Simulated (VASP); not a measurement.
# CsI (Fm-3m) in VASP: notebook

One crystal, CsI, is run at these levels: PBEsol; tasks: single point.

Everything below comes from runs of VASP 6.6.1. Logs are shortened: lines on timing, memory, paths and dates and some standing lists are left out, and cuts for length are marked.

## (1) The crystal as given

It takes space group Fm-3m (No. 225, cubic). The conventional cell has a = 7.810 Å, b = 7.810 Å, c = 7.810 Å, α = 90.00°, β = 90.00°, γ = 90.00°. Around Cs (site symmetry m-3m) lie 6 I at 3.91 Å. I (site symmetry m-3m) has 6 Cs at 3.91 Å as nearest neighbours.

The cell comes from a database or a generator and needn't be the stable form of this composition.

## (2) Single point, PBEsol

INCAR

```
SYSTEM = CsI
ADDGRID = .False. ; ALGO = Normal
EDIFF = 1E-5 ; ENCUT = 460
GGA = PS ; ISIF = 2
ISMEAR = 0 ; LASPH = .True.
LCHARG = .False. ; LREAL = .False.
LWAVE = .False. ; NELM = 100
PREC = Accurate ; SIGMA = 0.05
```

KPOINTS

```
k-points
0
Gamma
  4 4 4
  0 0 0
```

POSCAR

```
CsI
1.0
    0.0000000000      3.9050812520      3.9050812520
    3.9050812520      0.0000000000      3.9050812520
    3.9050812520      3.9050812520      0.0000000000
Cs I
1 1
Direct
    0.0000000000      0.0000000000      0.0000000000
    0.5000000000      0.5000000000      0.5000000000
```

Potentials or basis: VASP PAW PBE potentials, release 64 (Cs_sv, I).

Launch:

```bash
> cat potpaw_PBE.64/Cs_sv/POTCAR potpaw_PBE.64/I/POTCAR > POTCAR
> mpirun -np 1 vasp_std > vasp.out
```

OUTCAR:

```text
SYSTEM = CsI
   EDIFF = 1E-5
   ENCUT = 460
   GGA = PS
   ISIF = 2
   ISMEAR = 0
   LASPH = .True.
   LREAL = .False.
   NELM = 100
   PREC = Accurate

 Found      8 irreducible k-points:

 Following reciprocal coordinates:
            Coordinates               Weight
  0.000000  0.000000  0.000000      1.000000
  0.250000  0.000000  0.000000      8.000000
  0.500000  0.000000  0.000000      4.000000
  0.250000  0.250000  0.000000      6.000000
  0.500000  0.250000  0.000000     24.000000
 -0.250000  0.250000  0.000000     12.000000
   k-points           NKPTS =      8   k-points in BZ     NKDIM =      8   number of bands    NBANDS=     12
   number of dos      NEDOS =    301   number of ions     NIONS =      2
   total plane-waves  NPLWV =  64000
   dimension x,y,z NGX =    40 NGY =   40 NGZ =   40
   dimension x,y,z NGXF=    80 NGYF=   80 NGZF=   80
   ions per type =               1   1
   NGX,Y,Z   is equivalent  to a cutoff of  12.04, 12.04, 12.04 a.u.
   NGXF,Y,Z  is equivalent  to a cutoff of  24.08, 24.08, 24.08 a.u.
 SYSTEM =  CsI
   PREC   = accura    normal or accurate (medium, high low for compatibility)
   ISTART =      0    job   : 0-new  1-cont  2-samecut
   ICHARG =      2    charge: 1-file 2-atom 10-const
   ISPIN  =      1    spin polarized calculation?
   LNONCOLLINEAR =      F non collinear calculations
   LSORBIT =      F    spin-orbit coupling
   LASPH  =      T    aspherical Exc in radial PAW
   ENCUT  =  460.0 eV  33.81 Ry    5.81 a.u.   9.66  9.66  9.66*2*pi/ulx,y,z
   NELM   =    100;   NELMIN=  2; NELMDL= -5     # of ELM steps
   EDIFF  = 0.1E-04   stopping-criterion for ELM
   LREAL  =      F    real-space projection
   EDIFFG = 0.1E-03   stopping-criterion for IOM
   NSW    =      0    number of steps for IOM
   IBRION =     -1    ionic relax: 0-MD 1-quasi-New 2-CG
   NFREE  =      0    steps in history (QN), initial steepest desc. (CG)
   ISIF   =      2    stress and relaxation
   ISYM   =      2    0-nonsym 1-usesym 2-fastsym
   POTIM  = 0.5000    time-step for ionic-motion
   TEBEG  =    0.0;   TEEND  =   0.0 temperature during run
   PSTRESS=    0.0 pullay stress
   NELECT =      16.0000    total number of electrons
   NUPDOWN=      -1.0000    fix difference up-down
   EMIN   =  10.00;   EMAX   =-10.00  energy-range for DOS
   EFERMI =   0.00;   METHOD = LEGACY
   ISMEAR =     0;   SIGMA  =   0.05  broadening in eV -4-tet -1-fermi 0-gaus
   EFERMI_NEDOS =   21; number of points for ismear=-14 and -15
   IALGO  =     38    algorithm
   IMIX   =      4    mixing-type and parameters
     AMIX     =   0.40;   BMIX     =  1.00
     AMIX_MAG =   1.60;   BMIX_MAG =  1.00
  volume/ion in A,a.u.               =      59.55       401.87
  Fermi-wavevector in a.u.,A,eV,Ry     =   0.838445  1.584432  9.564767  0.702991
  Thomas-Fermi vector in A             =   1.952501
   LORBIT       =      0    0 simple, 1 ext, 2 COOP (PROOUT), +10 PAW based schemes
   GGA     = PS    functional components
   LHFCALC =     F    Hartree Fock is set to
   AEXX    =    0.0000 exact exchange contribution
   IVDW    =     0    specifies the selected vdW correction
   LEPSILON=     F    determine dielectric tensor
   LRPA    =     F    only Hartree local field effects (RPA)
 non-spin polarized calculation
 Gauss-broadening in eV      SIGMA  =   0.05
  energy-cutoff  :      460.00
  volume of cell :      119.10
 maximum number of plane-waves:      2698
 NGX is ok and might be reduce to    40
   NGX = 19   NGY = 19   NGZ = 19

 number of electron      15.9999997 magnetization

 Free energy of the ion-electron system (eV)
  ---------------------------------------------------
  ext. energy  EPLUGINS =         0.00000000
  ---------------------------------------------------
  free energy    TOTEN  =        -5.75459739 eV

  energy without entropy =       -5.75459739  energy(sigma->0) =       -5.75459739

 E-fermi :  -0.6062     XC(G=0):  -6.8748

 val. band max:       -0.8514395736   @ k =   0.0000   0.0000   0.0000
 cond. band min:       2.9249629761   @ k =   0.0000   0.0000   0.0000
 fundamental gap:      3.7764025497
 Fermi energy:        -0.6062495926

 k-point     1 :       0.0000    0.0000    0.0000
  band No.  band energies     occupation
      1     -20.7960      2.00000
      2     -11.0698      2.00000
      3      -7.5753      2.00000
      4      -7.5753      2.00000
      5      -7.5753      2.00000
      6      -0.8514      2.00000
      7      -0.8514      2.00000
      8      -0.8514      2.00000
      9       2.9250      0.00000
     10       4.7636      0.00000
     11       4.7636      0.00000
     12       4.7636      0.00000

 k-point     2 :       0.2500    0.0000    0.0000
  band No.  band energies     occupation
      1     -20.7923      2.00000
      2     -11.0888      2.00000
      3      -7.5771      2.00000
      4      -7.5771      2.00000
      5      -7.5556      2.00000
      6      -1.2978      2.00000
      7      -1.0278      2.00000
      8      -1.0278      2.00000
      9       3.9754      0.00000
     10       4.7970      0.00000
     11       5.3308      0.00000
     12       5.3308      0.00000

 k-point     3 :       0.5000    0.0000    0.0000
  band No.  band energies     occupation
      1     -20.7885      2.00000
      2     -11.1075      2.00000
      3      -7.5788      2.00000
      4      -7.5788      2.00000
      5      -7.5360      2.00000
      6      -1.6415      2.00000
      7      -1.1867      2.00000
      8      -1.1867      2.00000
      9       4.9071      0.00000
     10       5.4196      0.00000
     11       6.4657      0.00000
     12       6.4657      0.00000

 k-point     4 :       0.2500    0.2500    0.0000
  band No.  band energies     occupation
      1     -20.7911      2.00000
      2     -11.0752      2.00000
      3      -7.6076      2.00000
      4      -7.6076      2.00000
      5      -7.5732      2.00000
      6      -1.3523      2.00000
      7      -0.9187      2.00000
      8      -0.9187      2.00000
      9       3.9421      0.00000
     10       4.0259      0.00000
     11       5.6459      0.00000
     12       5.9486      0.00000

 k-point     5 :       0.5000    0.2500    0.0000
  band No.  band energies     occupation
      1     -20.7875      2.00000
      2     -11.0738      2.00000
      3      -7.6539      2.00000
      4      -7.6100      2.00000
      5      -7.5944      2.00000
      6      -1.3551      2.00000
      7      -1.1297      2.00000
      8      -1.0705      2.00000
      9       4.2759      0.00000
     10       5.2059      0.00000
     11       6.3628      0.00000
     12       6.5321      0.00000

 k-point     6 :      -0.2500    0.2500    0.0000
  band No.  band energies     occupation
      1     -20.7886      2.00000
      2     -11.0875      2.00000
      3      -7.6482      2.00000
      4      -7.5794      2.00000
      5      -7.5508      2.00000
      6      -1.4831      2.00000
      7      -1.1710      2.00000
      8      -1.0200      2.00000
      9       4.7582      0.00000
     10       4.8697      0.00000
     11       5.7878      0.00000
     12       5.9548      0.00000

 [... further k-points ...]

------------------------ aborting loop because EDIFF is reached ----------------------------------------

  FORCE on cell =-STRESS in cart. coord.  units (eV):
  Direction    XX          YY          ZZ          XY          YZ          ZX
  --------------------------------------------------------------------------------------
  -------------------------------------------------------------------------------------
  Total       -0.3894997     -0.3894997     -0.3894997      0.0000000      0.0000000      0.0000000
  in kB       -5.2395919     -5.2395919     -5.2395919      0.0000000      0.0000000      0.0000000
  external PRESSURE =      -5.2395919 kB  Pullay stress =       0.0000000 kB

 VOLUME and BASIS-vectors are now :
 -----------------------------------------------------------------------------
  energy-cutoff  :      460.00
  volume of cell :      119.10
      direct lattice vectors                 reciprocal lattice vectors
     0.000000000  3.905081252  3.905081252    -0.128038309  0.128038309  0.128038309
     3.905081252  0.000000000  3.905081252     0.128038309 -0.128038309  0.128038309
     3.905081252  3.905081252  0.000000000     0.128038309  0.128038309 -0.128038309

 POSITION                                       TOTAL-FORCE (eV/Angst)
 -----------------------------------------------------------------------------------
      0.00000      0.00000      0.00000         0.000000      0.000000      0.000000
      3.90508      3.90508      3.90508        -0.000000     -0.000000     -0.000000
 -----------------------------------------------------------------------------------
    total drift:                                0.000000     -0.000000     -0.000000

  FREE ENERGIE OF THE ION-ELECTRON SYSTEM (eV)
  ---------------------------------------------------
  free  energy   TOTEN  =        -5.7545973873 eV

  energy  without entropy=       -5.7545973873  energy(sigma->0) =       -5.75459739
```

Wall time 9.1 s (1 thread of AMD EPYC 9R45 (Zen 5), shared host); peak memory 0.19 GiB.

The run converged, but some of its settings lie outside the range that counts as converged, so its numbers aren't taken as properties of the crystal.

What came out:

```
Free energy            : -5.7546 eV
Pressure               : -0.5 GPa
Band gap on the k mesh : 3.78 eV, direct
```

Caveat: the PAW data sets were made with another functional, which shifts forces and pressure a little; spin-orbit coupling is left out, which moves the levels of the heavy elements.

## (3) Single point, PBEsol

INCAR is that of step 2.

KPOINTS is that of step 2.

POSCAR

```
CsI
1.0
    0.0000000000      3.9050812520      3.9050812520
    3.9050812520      0.0000000000      3.9050812520
    3.9050812520      3.9050812520      0.0000000000
Cs I
1 1
Direct
    0.0068730000      0.0052240000      0.0037130000
    0.4739350000      0.5114000000      0.5078310000
```

Potentials or basis: VASP PAW PBE potentials, release 64 (Cs_sv, I).

Launch:

```bash
> cat potpaw_PBE.64/Cs_sv/POTCAR potpaw_PBE.64/I/POTCAR > POTCAR
> mpirun -np 1 vasp_std > vasp.out
```

Run time: 25 s. Hardware: 1 thread of AMD EPYC 9R45 (Zen 5), shared host; peak memory 0.22 GiB.

These settings aren't checked as converged: the numbers below hold their error.

Results:

- Free energy: -5.7465 eV
- Pressure: -0.5 GPa
- Largest force: 0.103 eV/Å
- Band gap on the k mesh: 3.78 eV, direct

Caveat: the PAW data sets were made with another functional, which shifts forces and pressure a little; spin-orbit coupling is left out, which moves the levels of the heavy elements.

## (4) The reference run

An earlier run on the cell as given: functional PBE; potentials or basis VASP PAW PBE potentials, release 64 (Cs_sv, I); cutoff 520 eV; k mesh 6 × 6 × 6; occupations fermi-dirac, width 0.05 eV; no spin polarisation.

- Pressure: 0.2 GPa
- Band gap on the k mesh: 3.90 eV, direct
